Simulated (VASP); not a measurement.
Runs of VASP 6.6.1 on BaO2. It takes space group I4/mmm (No. 139, tetragonal). The conventional cell has a = 3.802 Å, b = 3.802 Å, c = 6.779 Å, α = 90.00°, β = 90.00°, γ = 90.00°. Around Ba (site symmetry 4/mmm) lie 10 O at 2.65 to 2.79 Å. O (site symmetry 4mm) has 1 O at 1.48 Å as nearest neighbours. 

```csv
task,level,potentials or basis,spin,cell,k mesh,cutoff (eV),gap on the mesh (eV),pressure (GPa),relaxed volume (Å³/atom),largest force (eV/Å)
band structure,LDA,"VASP PAW LDA potentials, release 64 (Ba_sv, O)","SOC, no magnetisation",as given,7 × 7 × 7,520,-,-2.7,-,0.27
relaxation of cell and atoms,PBE,"VASP PAW PBE potentials, release 64 (Ba_sv, O)",off,relaxed,10 × 10 × 10,600,(b),0.0,(a),-
band structure,LDA,"VASP PAW LDA potentials, release 64 (Ba_sv, O)",off,as given,10 × 10 × 10,520,1.93,-,-,-
relaxation of cell and atoms,LDA,"VASP PAW LDA potentials, release 64 (Ba_sv, O)",off,relaxed,10 × 10 × 10,600,1.87,0.1,15.84,0.01
```

Alike in all rows: smearing fermi-dirac 0.05 eV.

Q: Estimate the missing entries.

A: (a) 17.37; (b) 2.25.

Caveats: spin-orbit coupling is left out, which moves the levels of the heavy elements (some runs).

A k mesh can miss the band edges, and rows without SOC leave out spin-orbit coupling on Ba.

Wall times with 3 atoms in the input: LDA band structure, 2.3 min; LDA band structure with spin-orbit coupling, 7.2 min; LDA cell relaxation, 11 min; PBE cell relaxation, 14 min. They ran on one MPI rank of Intel Xeon Platinum 8259CL (Skylake/Cascade Lake). This isn't a like-for-like benchmark. The hosts were shared with other jobs, which can slow a run.
